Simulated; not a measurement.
The calculation used an electronic-structure code, DFT PBEsol, scalar-relativistic, plane waves, PAW.

Settings: cutoff 420 eV, Γ-centred mesh 8×8×8 on the computed 3-atom cell, Gaussian smearing of 0.02 eV; no spin polarisation.

Structure with the computed forces (eV/Å) in the last three columns:

```xyz
3
Lattice="0.0000 3.4905 3.4905 3.4905 0.0000 3.4905 3.0990 3.0990 0.3916" Properties=species:S:1:pos:R:3:forces:R:3 pbc="T T T" pressure_GPa=1.73
Na    1.6851    1.6851    1.8054   -0.5850   -0.5850    0.5850
Na    4.9044    4.9044    5.5672    0.5850    0.5850   -0.5850
S     0.0000    0.0000    0.0000    0.0000    0.0000    0.0000
```

Stress tensor (GPa, compression positive):

```
 1.73  4.38 -4.38
 4.38  1.73 -4.38
-4.38 -4.38  1.73
```

The PBEsol single point behind this (3 atoms in its input) took 1.9 s (wall time) on one thread (processor not recorded). The program was a development build.
